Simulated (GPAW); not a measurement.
# AgI (Fm-3m) in GPAW: equation of state with LDA

Aim: the equation of state of AgI with LDA.

Everything below comes from runs of GPAW 26.7.0. Logs are shortened: lines on timing, memory, paths and dates and some standing lists are left out, and cuts for length are marked. The log counts tension as positive stress, the text compression.

### 1 The structure

Symmetry: Fm-3m, No. 225, cubic system. Conventional cell: a = 6.169 Å, b = 6.169 Å, c = 6.169 Å, α = 90.00°, β = 90.00°, γ = 90.00°. I (site symmetry m-3m) has 6 Ag at 3.08 Å as nearest neighbours. Ag (site symmetry m-3m) has 6 I at 3.08 Å as nearest neighbours.

Measurements of this composition are mostly on another form, of space group No. 229.

### 2 Equation of state, LDA

run.py

```python
from ase import Atoms
from ase.eos import EquationOfState
from ase.io import Trajectory
from ase.units import GPa
from gpaw import GPAW, PW

atoms = Atoms(['I', 'Ag'],
              cell=[[4.36214173, 0.0, 0.0],
                    [2.181070865, 3.7777255531, 0.0],
                    [2.181070865, 1.259241851, 3.5616738081]],
              scaled_positions=[[0.5, 0.5, 0.5],
                                [0.0, 0.0, 0.0]],
              pbc=True)

traj = Trajectory('eos.traj', 'w')
volumes, energies = [], []
for x in [0.94, 0.96, 0.98, 1.0, 1.02, 1.04, 1.06]:
    a = atoms.copy()
    a.set_cell(atoms.cell * x**(1 / 3), scale_atoms=True)
    calc = GPAW(mode=PW(600),
                xc='LDA',
                kpts={'size': (8, 8, 8), 'gamma': True},
                occupations={'name': 'methfessel-paxton', 'order': 0, 'width': 0.01},
                nbands=23,
                convergence={'density': 1e-05, 'energy': 1e-05},
                maxiter=150,
                txt=f'eos-{x:.2f}.txt')
    a.calc = calc
    energies.append(a.get_potential_energy(force_consistent=True))
    volumes.append(a.get_volume())
    p = -a.get_stress()[:3].mean() / GPa
    calc.write(f'eos-{x:.2f}.gpw')
    traj.write(a)
    print(f'{x:.2f} {volumes[-1]:10.4f} A^3 {energies[-1]:14.6f} eV {p:9.3f} GPa', flush=True)

v0, e0, B = EquationOfState(volumes, energies, eos='birchmurnaghan').fit()
print(f'V0 = {v0:.4f} A^3, E0 = {e0:.6f} eV, B0 = {B / GPa:.2f} GPa')
```

Potentials or basis: the program's PAW data sets (release 1.2.1) made for this functional, pw.

Launch:

```sh
$ OMP_NUM_THREADS=1 python run.py
```

Standard output:

```text
__  _  _
 | _ |_)|_||  |
 |__||  | ||/\| - 26.7.0

Input parameters:
  mode=PW(ecut=600.0),
  convergence={'density': 1e-05, 'energy': 1e-05},
  kpts=MonkhorstPack(size=(8, 8, 8), gamma=True),
  maxiter=150,
  nbands=23,
  occupations=Occupations(name='methfessel-paxton', order=0, width=0.01),
  xc=XC(name='LDA')

Diagonalizing LCAO Hamiltonian
Converting LCAO to pw mode

                   I

       Ag

Atoms  # Å, Bohr magnetons
|   | symbol |        x |        y |        z |    initial magnetic moments |
|---|--------|----------|----------|----------|-----------------------------|
| 0 |      I | 4.273093 | 2.467072 | 1.744483 | ( 0.0000,  0.0000,  0.0000) |
| 1 |     Ag | 0.000000 | 0.000000 | 0.000000 | ( 0.0000,  0.0000,  0.0000) |

Unit cell  # Å
| periodic |        x |        y |        z |  lengths |    angles |
|----------|----------|----------|----------|----------|-----------|
|      yes | 4.273093 | 0.000000 | 0.000000 | 4.273093 | 60.000000 |
|      yes | 2.136547 | 3.700607 | 0.000000 | 4.273093 | 60.000000 |
|      yes | 2.136547 | 1.233536 | 3.488966 | 4.273093 | 60.000000 |

Number of symmetries: 48
Symmetry operations  # r_c * U_cc + t_c -> r_c
|    | kind |            matrix            |
|----|------|------------------------------|
|  0 |  σ   |  1, 0, 0,  1, 0,-1,  1,-1, 0 |
|  1 |  C2  |  1, 0, 0,  1,-1, 0,  1, 0,-1 |
|  2 |  E   |  1, 0, 0,  0, 1, 0,  0, 0, 1 |
|  3 |  σ   |  1, 0, 0,  0, 0, 1,  0, 1, 0 |
|  4 |  C4  |  1, 0,-1,  1, 0, 0,  1,-1, 0 |
|  5 |  S6  |  1, 0,-1,  1,-1, 0,  1, 0, 0 |
|  6 |  σ   |  1, 0,-1,  0, 1,-1,  0, 0,-1 |
|  7 |  C3  |  1, 0,-1,  0, 0,-1,  0, 1,-1 |
|  8 |  S6  |  1,-1, 0,  1, 0, 0,  1, 0,-1 |
|  9 |  C4  |  1,-1, 0,  1, 0,-1,  1, 0, 0 |
| 10 |  C3  |  1,-1, 0,  0,-1, 1,  0,-1, 0 |
| 11 |  σ   |  1,-1, 0,  0,-1, 0,  0,-1, 1 |
| 12 |  σ   |  0, 1, 0,  1, 0, 0,  0, 0, 1 |
| 13 |  C4  |  0, 1, 0,  0, 1,-1, -1, 1, 0 |
| 14 |  C3  |  0, 1, 0,  0, 0, 1,  1, 0, 0 |
| 15 |  S6  |  0, 1, 0, -1, 1, 0,  0, 1,-1 |
| 16 |  C2  |  0, 1,-1,  1, 0,-1,  0, 0,-1 |
| 17 |  σ   |  0, 1,-1,  0, 1, 0, -1, 1, 0 |
| 18 |  S4  |  0, 1,-1,  0, 0,-1,  1, 0,-1 |
| 19 |  C4  |  0, 1,-1, -1, 1, 0,  0, 1, 0 |
| 20 |  C3  |  0, 0, 1,  1, 0, 0,  0, 1, 0 |
| 21 |  σ   |  0, 0, 1,  0, 1, 0,  1, 0, 0 |
| 22 |  S6  |  0, 0, 1,  0,-1, 1, -1, 0, 1 |
| 23 |  C4  |  0, 0, 1, -1, 0, 1,  0,-1, 1 |
| 24 |  S4  |  0, 0,-1,  1, 0,-1,  0, 1,-1 |
| 25 |  C3  |  0, 0,-1,  0, 1,-1,  1, 0,-1 |
| 26 |  C2  |  0, 0,-1,  0,-1, 0, -1, 0, 0 |
| 27 |  S6  |  0, 0,-1, -1, 0, 0,  0,-1, 0 |
| 28 |  S4  |  0,-1, 1,  1,-1, 0,  0,-1, 0 |
| 29 |  C4  |  0,-1, 1,  0, 0, 1, -1, 0, 1 |
| 30 |  C2  |  0,-1, 1,  0,-1, 0,  1,-1, 0 |
| 31 |  σ   |  0,-1, 1, -1, 0, 1,  0, 0, 1 |
| 32 |  C3  |  0,-1, 0,  1,-1, 0,  0,-1, 1 |
| 33 |  S6  |  0,-1, 0,  0, 0,-1, -1, 0, 0 |
| 34 |  S4  |  0,-1, 0,  0,-1, 1,  1,-1, 0 |
| 35 |  C2  |  0,-1, 0, -1, 0, 0,  0, 0,-1 |
| 36 |  C2  | -1, 1, 0,  0, 1, 0,  0, 1,-1 |
| 37 |  S6  | -1, 1, 0,  0, 1,-1,  0, 1, 0 |
| 38 |  S4  | -1, 1, 0, -1, 0, 1, -1, 0, 0 |
| 39 |  C3  | -1, 1, 0, -1, 0, 0, -1, 0, 1 |
| 40 |  S6  | -1, 0, 1,  0, 0, 1,  0,-1, 1 |
| 41 |  C2  | -1, 0, 1,  0,-1, 1,  0, 0, 1 |
| 42 |  C3  | -1, 0, 1, -1, 1, 0, -1, 0, 0 |
| 43 |  S4  | -1, 0, 1, -1, 0, 0, -1, 1, 0 |
| 44 |  C2  | -1, 0, 0,  0, 0,-1,  0,-1, 0 |
| 45 |  i   | -1, 0, 0,  0,-1, 0,  0, 0,-1 |
| 46 |  σ   | -1, 0, 0, -1, 1, 0, -1, 0, 1 |
| 47 |  C2  | -1, 0, 0, -1, 0, 1, -1, 1, 0 |

BZ-sampling:
  Number of BZ points: 512
  Number of IBZ points: 29

  Monkhorst-Pack size: [8, 8, 8]
  Monkhorst-Pack shift: [0.0625, 0.0625, 0.0625]

K-points  # in reciprocal-cell coordinates
|     |                                coordinates |     weight |
|-----|--------------------------------------------|------------|
|   0 | (  0.00000000,   0.00000000,   0.00000000) | 0.00195312 |
|   1 | (  0.12500000,   0.12500000,   0.00000000) | 0.01171875 |
|   2 | (  0.12500000,   0.12500000,   0.12500000) | 0.01562500 |
|   3 | (  0.25000000,   0.12500000,   0.12500000) | 0.02343750 |
|   4 | (  0.25000000,   0.25000000,   0.00000000) | 0.01171875 |
|   5 | (  0.25000000,   0.25000000,   0.12500000) | 0.04687500 |
|   6 | (  0.25000000,   0.25000000,   0.25000000) | 0.01562500 |
|   7 | (  0.37500000,   0.25000000,  -0.37500000) | 0.04687500 |
|   8 | (  0.37500000,   0.25000000,   0.12500000) | 0.04687500 |
|   9 | (  0.37500000,   0.25000000,   0.25000000) | 0.04687500 |
| ... |                                            |            |
|  28 | (  0.50000000,   0.50000000,   0.50000000) | 0.00781250 |

Plane wave coefficients: 1862
Cutoff: 600.0 eV

Spin-components: 1 (collinear spins)
Bands:           23
Projectors:      11
Spin-degeneracy: 2
Datatype:        complex128

Parallelization:
  kpt:    1
  domain: 1
  band:   1

Density:
  Valence electrons: 24.0
  Components: 1
  Grid points: [25 25 25]
  Charge: 0.0  # |e|

Potential:
  Grid points: [25 25 25]

species:
  I:
    name:    Iodine
    Z:       53.0
    valence: 7
    core:    46
    charge:  0.0  # [|e|]
    compensation charges:
      type: gauss
      rc: 0.37  # [Å]
      lmax: 2
    cutoffs:
      filter: 2.06  # [Å]
      core: 2.90  # [Å]
    projectors
    | kind |    occ | energy [eV] | rcut [Å] |
    |------|--------|-------------|----------|
    |   5s |  2.000 |     -17.626 |    1.164 |
    |   5p |  5.000 |      -7.241 |    1.164 |
    |    s |        |       9.585 |    1.164 |
    |    p |        |      19.970 |    1.164 |
    |    d |        |       0.000 |    1.164 |

    Using partial waves for I as LCAO basis

  Ag:
    name:    Silver
    Z:       47.0
    valence: 17
    core:    30
    charge:  0.0  # [|e|]
    compensation charges:
      type: gauss
      rc: 0.40  # [Å]
      lmax: 2
    cutoffs:
      filter: 2.35  # [Å]
      core: 2.19  # [Å]
    projectors
    | kind |    occ | energy [eV] | rcut [Å] |
    |------|--------|-------------|----------|
    |   5s |  1.000 |      -4.708 |    1.286 |
    |   4p |  6.000 |     -58.678 |    1.328 |
    |   5p |  0.000 |      -0.844 |    1.328 |
    |   4d | 10.000 |      -7.664 |    1.180 |
    |    s |        |      22.503 |    1.286 |
    |    d |        |      19.547 |    1.180 |

    Using partial waves for Ag as LCAO basis

Reference energy: -337848.017482  # eV

eigensolver:
  PPCG
  Converge bands: occupied
  niter=2

density mixing:
  MSR1-Mixer
  Pratt-step length: 0.05
  Maximum mixing coefficient: 0.75
  Old densities: 10
  SVD Regularization: 0.005
  Good broyden scale: 1.0
  Trust region scale: 1.0
  Backstep threshold: 4.0
  History deletion threshold: 6.0
  Fourier metric: weight=20.0, sigma=0.015

occupation numbers:
  Methfessel-Paxton:
    width: 0.0100  # eV
    order: 0

poisson solver:
  ecut: 4800.0  # eV

xc functional:
  name: None

convergence criteria:
- Maximum integral of absolute [dens]ity change: 1e-05 electrons / valence electron
- Maximum [total energy] change in last 3 cyles: 1e-05 eV / valence electron
- Maximum integral of absolute [eigenst]ate change: 4e-08 eV^2 / valence electron
maximum number of iterations: 150

SCF iterations
|iter     | |      energy | eigst |  dens |
|---------|-|-------------|-------|-------|
|iter:   1| |   -6.203782 | -0.72 |       |
|iter:   2| |   -6.180700 | -3.08 | -1.66 |
|iter:   3| |   -6.114747 | -2.70 | -1.71 |
|iter:   4| |   -6.112843 | -4.29 | -2.09 |
|iter:   5| |   -6.112320 | -4.62 | -2.40 |
|iter:   6| |   -6.112320 | -6.56 | -3.50 |
|iter:   7| |   -6.112320c| -7.54c| -3.92 |
|iter:   8| |   -6.112320c| -8.33c| -4.90 |
|iter:   9| |   -6.112320c| -9.16c| -5.53c|

Converged in 9 steps
Energy contributions relative to reference atoms: (reference = -337848.017482)

Energy contributions:
  Kinetic:           4.168597
  Coulomb:          -4.217487
  Zero:              0.026775
  External:          0.000000
  Xc:               -6.090204
  Entropy:          -0.000000
  Spinorbit:         0.000000
  ----------------------------
  Free energy:      -6.112320
  Extrapolated:     -6.112320

dipole moment: (-26.415551, -15.251026, -10.784104)  # |e|*Ang

Fermi level: 5.216
Eigenvalues  # (at kpt = [0.000, 0.000, 0.000])
| band index |      eig [eV] | occ [0-2] |
|------------|---------------|-----------|
|          0 |       -49.241 |     2.000 |
|        ... |               |           |
|          4 |         1.492 |     2.000 |
|          5 |         1.492 |     2.000 |
|          6 |         1.538 |     2.000 |
|          7 |         1.538 |     2.000 |
|          8 |         1.538 |     2.000 |
|          9 |         3.439 |     2.000 |
|         10 |         3.439 |     2.000 |
|         11 |         3.439 |     2.000 |
|         12 |         5.686 |     0.000 |
|         13 |        13.067 |     0.000 |
|         14 |        13.067 |     0.000 |
|         15 |        13.067 |     0.000 |
|         16 |        14.076 |     0.000 |
|         17 |        14.381 |     0.000 |
|         18 |        14.381 |     0.000 |
|         19 |        14.381 |     0.000 |
|        ... |               |           |
|         22 |        19.226 |     0.000 |

Gap: 0.346 eV
Transition (v -> c):
  (s=0, k=28, n=11, [0.50, 0.50, 0.50]) -> (s=0, k=24, n=12, [0.50, 0.50, 0.00])
Direct/indirect transitions are different
Direct gap: 2.247 eV
Transition at: (s=0, k=0, n=11, [0.00, 0.00, 0.00])

Stress tensor  # eV/Ang^3
|        x |        y |        z |
|----------|----------|----------|
| 0.018870 | 0.000000 | 0.000000 |
| 0.000000 | 0.018870 | 0.000000 |
| 0.000000 | 0.000000 | 0.018870 |

# Writing to eos-0.94.gpw (mode='')
```

It took 2.3 min on 1 thread of Arm Neoverse V1, shared host; peak memory 0.29 GiB.

Results:

```
Equilibrium volume : 25.86 Å³/atom (rough: see the caveat)
Bulk modulus       : 56 GPa (rough)
```

Energy against volume, from the lowest point:
```csv
volume (Å³/atom),energy (meV/atom)
27.586,0.00
28.173,12.47
28.759,27.54
29.346,44.85
29.933,64.06
30.520,84.91
31.107,107.15
```

Caveat: the minimum lies near or beyond the end of the volumes run. The run has no spin-orbit coupling, so splittings on I are missing.
